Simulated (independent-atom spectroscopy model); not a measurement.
Model calculation of the refractive index n = 1 − δ + i β from Henke atomic scattering factors, independent atoms; the tables cover 30 eV to 30 keV.

The intended calculation: HoTlTe₂, density 7.493 g/cm³, photon energy 6403.8 eV.

Q: The run returned δ = 2.913e-02 and β = 4.542e-03. What was wrong with the input?

A: The density was typed in kg/m³, 1000 times too large, and δ and β scale with it. The sound input gives δ = 2.913e-05 and β = 4.542e-06. The typed input was:

```yaml
formula: HoTlTe2
density: 7493   # g/cm3
photon_energy: 6403.8   # eV
```
